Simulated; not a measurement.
## Which state of K2CuF4 comes out lowest in this cell?

The cell (7 atoms) is K2CuF4 as an experimental structure (space group I4/mmm). Source: COD entry 1527502; the sample's temperature and pressure aren't taken into account, and it need not be the stable phase.

```
CELL_PARAMETERS angstrom
-2.07350 2.07350 6.36500
2.07350 -2.07350 6.36500
2.07350 2.07350 -6.36500
ATOMIC_POSITIONS crystal
F 0.00000 0.50000 0.50000
F 0.50000 0.00000 0.50000
K 0.35690 0.35690 0.00000
K 0.64310 0.64310 0.00000
Cu 0.00000 0.00000 0.00000
F 0.15230 0.15230 0.00000
F 0.84770 0.84770 0.00000
```

Atoms are numbered from 1 in the order listed.

Level of theory: DFT, LDA, PAW, plane waves, scalar-relativistic.

```json
{
 "Plane-wave cutoff": "420 eV",
 "k-point mesh": "5×5×7 (Γ-centred)",
 "Occupations": "Fermi–Dirac smearing, 0.05 eV",
 "Valence electrons": "65"
}
```

Site moments are integrals over atomic spheres and don't add up to the total.

A semilocal functional without U tends to delocalise d and f electrons, and can give a metal where the real compound is an insulator. With one magnetic atom in the cell its copies can only be parallel; orders in a larger cell may lie lower.

The mesh is too coarse to rank close states of a metal with certainty: differences of some tens of meV/atom may change, at times in sign. The mesh has less symmetry than the lattice, which lowers the symmetry of the run.

Only collinear orders within this cell were tried; the true ground state may need a larger cell.

Ends within 0.2 meV/atom and 0.1 μB count as one state.

Predict the lowest-energy solution among 10 converged runs.

Spin-polarised, site moments Cu5 0.70 μB, total 0.99 μB per cell, no gap on the k-mesh.

What is the energy gained by magnetism, per atom?

10.8 meV/atom (0.08 eV per cell); the unpolarised solution has no gap on the mesh and a pressure of -5.6 GPa against -5.5 GPa.

Which atoms feel the largest force in the lowest state, and how large is it?

K3, K4: 0.19 eV/Å.

Time and hardware: of two timed runs behind this (inputs of 7 atoms), the shorter needed 5.8 s of wall time and the longer 20 s, on 2 threads (processor not recorded). The program was a development build.
